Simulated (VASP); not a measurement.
# VAu4 under changes of volume

One of the cells (16.641 Å³/atom); the others are scaled copies at fixed shape and fractional positions:

```xyz
5
Lattice="-3.2237 3.2237 2.0015 3.2237 -3.2237 2.0015 3.2237 3.2237 -2.0015" Properties=species:S:1:pos:R:3 pbc="T T T"
Au    3.8905    1.3201    0.0000
Au   -0.6668    1.9037    2.0015
Au    1.9037    0.6668    2.0015
Au    1.3201    2.5570    0.0000
V     0.0000    0.0000    0.0000
```

The cell is a database's computed one.

```yaml
Program: VASP 6.6.1
Functional: PBE
Potentials_or_basis: VASP PAW PBE potentials, release 64 (Au, V_sv)
Cutoff: 520 eV
k_mesh: 8 × 8 × 8
Occupations: fermi-dirac, width 0.05 eV
Spin: collinear spin, ferromagnetic start
Starting_moments: "[0.0, 0.0, 0.0, 0.0, 2.0] μB"
```

```csv
volume (Å³/atom),energy over the lowest point (meV/atom),pressure (GPa),moment (μB per cell),largest force (eV/Å)
15.961,43.56,12.7,1.82,0.020
16.301,21.05,8.5,1.85,0.035
16.641,?,?,?,?
17.320,0.00,-1.2,2.00,0.071
17.659,5.19,-3.6,2.07,0.077
```

What does the run at 16.641 Å³/atom give?

Energy over the lowest point 6.98 meV/atom; pressure 4.8 GPa; moment 1.89 μB per cell; largest force 0.050 eV/Å.

Worked out: A Birch-Murnaghan fit of order 2 (a polynomial in V^(-2/3)) to the other rows has its minimum at 17.17 Å³/atom with B0 = V·E''(V) = 148 GPa at fixed shape and positions, which overstates the stiffness. It gives 7.07 meV/atom at 16.641 Å³/atom, against the run's 6.98, and -dE/dV = 4.9 GPa, against 4.8. A parabola through the other rows of the moment, of slope 0.133 μB per Å³/atom there, gives 1.89 μB, against the run's 1.89.

Energies are extrapolated to zero smearing.

Timing: 5 timed runs behind this (PBE equation of state; inputs of 5 atoms) took 8 to 9.4 min of wall time each (median 8.8 min), on one MPI rank of Intel Xeon 6975P-C (Granite Rapids). Launch command: `mpirun -np 1 vasp_std > vasp.out`. The hosts were shared with other jobs, which can slow a run.
